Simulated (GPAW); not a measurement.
A run of GPAW 26.7.0 is set up as follows.

The input run.py:

```python
from ase.dft.bandgap import bandgap
from ase.io import read, write
from ase.units import GPa
from gpaw import GPAW, PW, setup_paths

setup_paths.insert(0, '.')

atoms = read('POSCAR')

calc = GPAW(mode=PW(600),
            xc='BLYP',
            kpts={'size': (8, 8, 8), 'gamma': True},
            occupations={'name': 'fermi-dirac', 'width': 0.05},
            nbands=18,
            convergence={'density': 1e-05, 'energy': 1e-05},
            eigensolver='davidson',
            maxiter=150,
            txt='gpaw.txt')
atoms.calc = calc
energy = atoms.get_potential_energy()
forces = atoms.get_forces()
stress = atoms.get_stress()
calc.write('gs.gpw')
write('result.traj', atoms)
print(f'Energy: {energy:.6f} eV')
print('Forces (eV/A):')
print(forces.round(4))
print('Stress (GPa):', (stress / GPa).round(3))
print('Fermi level:', round(calc.get_fermi_level(), 4), 'eV')
print(f'Gap: {bandgap(calc)[0]:.4f} eV, direct: {bandgap(calc, direct=True)[0]:.4f} eV')

path = atoms.cell.bandpath('GXWKGLUWLK,UX', npoints=60, eps=1e-4)
bs_calc = calc.fixed_density(kpts=path, symmetry='off', nbands=29,
                             convergence={'bands': 'CBM+6.0', 'eigenstates': 1e-6}, txt='bands.txt')
bs = bs_calc.band_structure()
bs.write('bs.json')
print(f'Gap on the path: {bandgap(bs_calc)[0]:.4f} eV')
```

POSCAR

```
SnAs
1.0
    0.0000000000      2.8405000000      2.8405000000
    2.8405000000      0.0000000000      2.8405000000
    2.8405000000      2.8405000000      0.0000000000
Sn As
1 1
Direct
    0.0000000000      0.0000000000      0.0000000000
    0.5000000000      0.5000000000      0.5000000000
```

Potentials or basis: PAW data sets generated in the run's folder for this functional, pw.

Command:

```sh
$ gpaw-setup -f BLYP As Sn
$ OMP_NUM_THREADS=1 python run.py
```

Estimate the band gap along the path.

none (metal or under the smearing width).

What does it give for the pressure?

10.0 GPa.

Levels at the corners of the path, in eV from the Fermi level:
```csv
point,band 6,band 7,band 8,band 9,band 10,band 11,band 12,band 13,band 14
Γ,-13.27,-2.61,-1.08,-1.08,-1.08,5.61,5.61,5.61,6.41
X,-10.60,-5.75,-5.58,-3.27,-3.27,3.18,7.68,7.68,9.30
W,-10.40,-7.12,-4.75,-4.75,0.98,2.29,6.38,6.38,9.05
K,-10.51,-7.24,-5.22,-2.62,-1.71,4.87,5.15,6.42,8.02
Γ,-13.27,-2.61,-1.08,-1.08,-1.08,5.61,5.61,5.61,6.41
L,-11.16,-8.53,-0.54,-0.54,1.13,1.46,1.46,2.56,10.37
U,-10.51,-7.24,-5.22,-2.62,-1.71,4.87,5.15,6.42,8.02
W,-10.40,-7.12,-4.75,-4.75,0.98,2.29,6.38,6.38,9.05
L,-11.16,-8.53,-0.54,-0.54,1.13,1.46,1.46,2.56,10.37
K,-10.51,-7.24,-5.22,-2.62,-1.71,4.87,5.15,6.42,8.02
U,-10.51,-7.24,-5.22,-2.62,-1.71,4.87,5.15,6.42,8.02
X,-10.60,-5.75,-5.58,-3.27,-3.27,3.18,7.68,7.68,9.30
```

Caveat: spin-orbit coupling is left out, which moves the levels of the heavy elements.

Time and hardware: the BLYP band structure behind this (2 atoms in its input) took 44 s on one thread of Arm Neoverse V1. The host was shared with other jobs, which can slow a run.
